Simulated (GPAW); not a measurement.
Runs of GPAW 26.7.0 on Hf. It takes space group P6_3/mmc (No. 194, hexagonal). Conventional cell: a = 3.197 Å, b = 3.197 Å, c = 5.058 Å, α = 90.00°, β = 90.00°, γ = 120.00°. Hf (site symmetry -6m2) is surrounded by 12 Hf at 3.13 to 3.20 Å. 

| task | level | potentials or basis | cell | k mesh | cutoff (eV) | maxiter | optimizer | fmax | max steps | convergence | mesh quality | gap on the mesh (eV) | pressure (GPa) | relaxed volume (Å³/atom) |
| --- | --- | --- | --- | --- | --- | --- | --- | --- | --- | --- | --- | --- | --- | --- |
| relaxation of cell and atoms | PBEsol+D4 | PAW data sets generated in the run's folder for this functional, pw | relaxed | 8 × 8 × 5 | 600 | 150 | BFGS | 0.02 eV/Å | 60 | density=1e-05 forces=0.0001 | not flagged | none | 0.1 | (a) |
| relaxation of cell and atoms | PBEsol | PAW data sets generated in the run's folder for this functional, pw | relaxed | 8 × 8 × 5 | 600 | 150 | BFGS | 0.02 eV/Å | 60 | density=1e-05 forces=0.0001 | not flagged | none | 0.1 | 21.72 |
| hybrid scf | TPSSh | GPAW PAW data sets (gpaw-data 1.2.1), pw | as given | 4 × 4 × 2 | 500 | 40 | - | - | - | - | coarse | none | - | - |
| single point | r2SCAN | GPAW PAW data sets (gpaw-data 1.2.1), pw | as given | 8 × 8 × 4 | 500 | 120 | - | - | - | default | not flagged | none | 0.0 | - |
| relaxation of cell and atoms | PBEsol+D3(BJ) | PAW data sets generated in the run's folder for this functional, pw | relaxed | 8 × 8 × 5 | 600 | 150 | BFGS | 0.02 eV/Å | 60 | density=1e-05 forces=0.0001 | not flagged | none | 0.0 | 21.01 |

Alike in all rows: no spin polarisation; smearing fermi-dirac 0.05 eV.

**Question.** Fill in the values left out.

**Answer.** (a) 21.55.

Caveats: some runs use coarse meshes; the real-space grid changes only in steps as the cell moves (some runs); pairwise dispersion overbinds metals, which lowers pressure and volume (some runs); the PAW data sets were made with another functional, which shifts forces and pressure a little (some runs); exact exchange converges slowly with the k mesh, and this mesh is small (some runs); the scaled meta-GGA exchange is a class typed in the script (some runs); the cutoff is short for stress and forces, so pressures can be off by a GPa or more (some runs).

A k mesh can miss the band edges, and the runs leave out spin-orbit coupling on Hf.

A gap of «none» marks a metal or a gap under the smearing width.

Cost: 5 timed runs behind this (inputs of 2 atoms) took 61 s to 49 min of wall time each (median 69 s), on one thread of Arm Neoverse V1 or Intel Xeon Platinum 8488C (Sapphire Rapids). Of these: r2SCAN single point, 61 s; PBEsol cell relaxation, 68 s; PBEsol+D4 cell relaxation, 69 s; PBEsol+D3(BJ) cell relaxation, 1.7 min. This isn't a like-for-like benchmark. The hosts were shared with other jobs, which can slow a run.
